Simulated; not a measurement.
The system is Ba2NF.

```
Ba F N
1.0
     4.10820    0.00000    0.00000
     0.00000    4.10820    0.00000
     0.00000    0.00000    5.59876
Ba F N
2 1 1
Direct
  0.50000 0.50000 0.50000
  0.00000 0.00000 0.00000
  0.50000 0.50000 0.00000
  0.00000 0.00000 0.50000
```

The cell comes from a database or a generator and needn't be the stable form of this composition.

Base run:

| Property | Result |
| --- | --- |
| Program | unnamed code |
| Functional | BLYP |
| Potentials or basis | built-in PAW |
| Cutoff | 420 eV |
| Density cutoff | 1680 eV |
| k mesh | 5 × 5 × 4 |
| Occupations | fermi-dirac, width 0.05 eV |
| Spin | no spin polarisation |

Its results: band gap on the k mesh none (metal or under the smearing width); pressure 1.3 GPa.

**Question.** The run is repeated on the same cell with these changes: functional from BLYP to PBEsol. What comes out?

**Answer.** Band gap on the k mesh none (metal or under the smearing width); pressure -3.6 GPa.

PBEsol binds more tightly than BLYP, so the same cell stands under less pressure.

Caveats: the PAW data sets come from PBE, with cores solved anew for the run's functional, which leaves a small shift of forces and pressure; the potentials were made for another functional, which shifts forces and pressure (some runs).

Not every run made on this cell is shown here.

Wall time of the runs with 4 atoms in the input: PBEsol band structure, 4.3 s; BLYP band structure, 6.5 s. They ran on 2 threads of Arm Neoverse V2. Launch command: `dft run input.yaml --threads 2 --pin off --max-ram 5632MiB --backend cpu --events-out ev --progress --plain --runs-dir out`. This isn't a like-for-like benchmark. The hosts were shared, and the program was a development build.
